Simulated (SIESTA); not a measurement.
Crystal: GaAs.

```
As Ga
1.0
     3.99359    0.00000    0.00000
    -1.99680    3.45855    0.00000
     0.00000    0.00000    6.58611
As Ga
2 2
Cartesian
  1.9968 1.1529 5.7564
  0.0000 2.3057 2.4633
  1.9968 1.1529 3.2929
  0.0000 2.3057 6.5860
```

Measurements of this composition are mostly on another form, of space group No. 216.

Base run:

```yaml
Program: SIESTA 5.4.2
Functional: BLYP
Potentials_or_basis: PseudoDojo 0.4 standard (PBE files)
Basis: DZP (energy shift 0.002 Ry; radii capped at 9.5 bohr)
Grid_cutoff: 800 Ry
Energy_shift: 0.002 Ry
k_mesh: 8 × 8 × 4
Occupations: fermi-dirac, width 0.05 eV
Spin: no spin polarisation
```

Its results: band gap on the k mesh 0.26 eV, direct; pressure 7.9 GPa; largest force 0.038 eV/Å.

Task: The run is repeated on the same cell with these changes: functional from BLYP to PBE; basis from DZP (energy shift 0.002 Ry; radii capped at 9.5 bohr) to DZ (energy shift 0.002 Ry; radii capped at 9.5 bohr). What comes out?

Result: Band gap on the k mesh 0.46 eV, direct; pressure 4.9 GPa; largest force 0.063 eV/Å.

Several settings changed at once, so the effect can't be laid on one alone.

Caveats: semicore shells carry a single zeta, which can move pressures by several GPa and volumes by a few percent; the basis of atomic orbitals isn't converged, which shifts pressures, moduli and gaps; the potentials were made for another functional, which shifts forces and pressure (some runs); the basis has no polarisation orbitals (some runs).

Wall times with 4 atoms in the input: PBE band structure, 49 s; BLYP band structure, 2.8 min. They ran on one thread of Arm Neoverse V1. Launch command of the longer: `siesta < GaAs.fdf > GaAs.out 2>&1`. The times give a sense of scale, and aren't a controlled comparison. The hosts were shared with other jobs, which can slow a run.
